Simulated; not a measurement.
Here is a calculation.

The input input.yaml:

```yaml
crystal:
  lattice:
    - [2.7258966415, 0.0, 0.0]
    - [0.0, 2.7258966415, 0.0]
    - [0.0, 0.0, 3.643]
  atoms:
    - { symbol: Ir, position: [0.0, 0.0, 0.0], spin: 0.6 }
    - { symbol: Mn, position: [0.5, 0.5, 0.5], spin: -4.0 }
hamiltonian:
  xc: pbesol
  pseudopotentials: { kind: paw }
magnetization:
  spin_polarized: true
kpoints:
  mp_grid: { grid: [10, 10, 7] }
scf:
  occupations: { method: fermi_dirac, width: 0.05 }
output:
  forces: true
  stress: true
  eigenvalues: true
```

Potentials or basis: built-in PAW.

Launch:

```sh
$ dft run input.yaml --threads 2 --pin off --max-ram 5632MiB --backend cpu --events-out ev --progress --plain --runs-dir out
```

Task: Estimate the site moments.

Result: Ir +0.13; Mn -1.69 μB.

Task: Predict the pressure.

Result: -20.2 GPa.

Task: What does it give for the absolute moment?

Result: 1.92 μB per cell.

Stress tensor (GPa, compression positive):
```
-22.89   0.00   0.00
  0.00 -22.89   0.00
  0.00   0.00 -14.96
```

Caveat: the PAW data sets come from PBE, with cores solved anew for the run's functional, which leaves a small shift of forces and pressure. The run has no spin-orbit coupling, so splittings on Ir are missing.

The PBEsol single point behind this (2 atoms in its input) took 12 s on 2 threads of AMD EPYC 7R43 (Zen 3), with a peak memory of 0.43 GiB. The host was shared, so the time is rough. The program was a development build.
